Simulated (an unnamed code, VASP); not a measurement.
## Two plane-wave programs on MoSe2

```
Mo Se
1.0
     3.28800    0.00000    0.00000
    -1.64400    2.84749    0.00000
     0.00000    0.00000   12.90000
Mo Se
2 4
Direct
  0.66667 0.33333 0.75000
  0.33333 0.66667 0.25000
  0.66667 0.33333 0.37500
  0.33333 0.66667 0.87500
  0.66667 0.33333 0.12500
  0.33333 0.66667 0.62500
```

Alike in both runs: task band structure; functional PBEsol; k mesh 9 × 9 × 2; occupations fermi-dirac, width 0.05 eV; no spin polarisation.

|  | VASP | unnamed code |
| --- | --- | --- |
| version | VASP 6.6.1 | unnamed code |
| potentials or method | VASP PAW PBE potentials, release 64 (Mo_sv, Se) | unnamed-code PAW |
| plane-wave cutoff (eV) | 520 | 420 |
| valence electrons in the cell | 52 | 92 |

VASP gave:

```
gap on the k mesh at the Fermi level (eV)       : 0.87
least direct gap on the mesh (eV)               : 1.37
gap along the band path (eV)                    : 0.81
pressure (GPa)                                  : 3.6
largest component of the traceless stress (GPa) : 3.86
rms of the force components (eV/Å)              : 0.400
```

**Question.** Estimate the unnamed code's values.

**Answer.** gap on the k mesh at the Fermi level (eV): 0.88; least direct gap on the mesh (eV): 1.38; gap along the band path (eV): 0.82; pressure (GPa): 3.2; largest component of the traceless stress (GPa): 3.78; rms of the force components (eV/Å): 0.375.

Atom by atom the forces differ by 0.025 eV/Å (rms over components). The two sets of potentials don't hold the same shells in valence.

Caveats: the cell's inner coordinates are idealised or old, which leaves forces on the atoms; this functional lacks dispersion, which binds the layers, so the pressure and a relaxed spacing across them are unreliable; the PAW data sets were made with another functional, which shifts forces and pressure a little (VASP); the k mesh misses the band edges, so the gap on the mesh is wider than the one along the path (unnamed code); the PAW data sets come from PBE, with cores solved anew for the run's functional, which leaves a small shift of forces and pressure (unnamed code). Expect the measured gap to be larger: semilocal functionals such as PBEsol lack the derivative discontinuity.

Run times:

- unnamed code: 30 s of wall time on 2 threads of an Intel Xeon at 2.5 GHz (Skylake/Cascade Lake), started by `dft run input.yaml --threads 2 --pin off --max-ram 5632MiB --backend cpu --events-out ev --progress --plain --runs-dir out`.

Each run was timed once on a shared host, so it is rough. A run may also have computed things that aren't shown. The unnamed code was a development build.
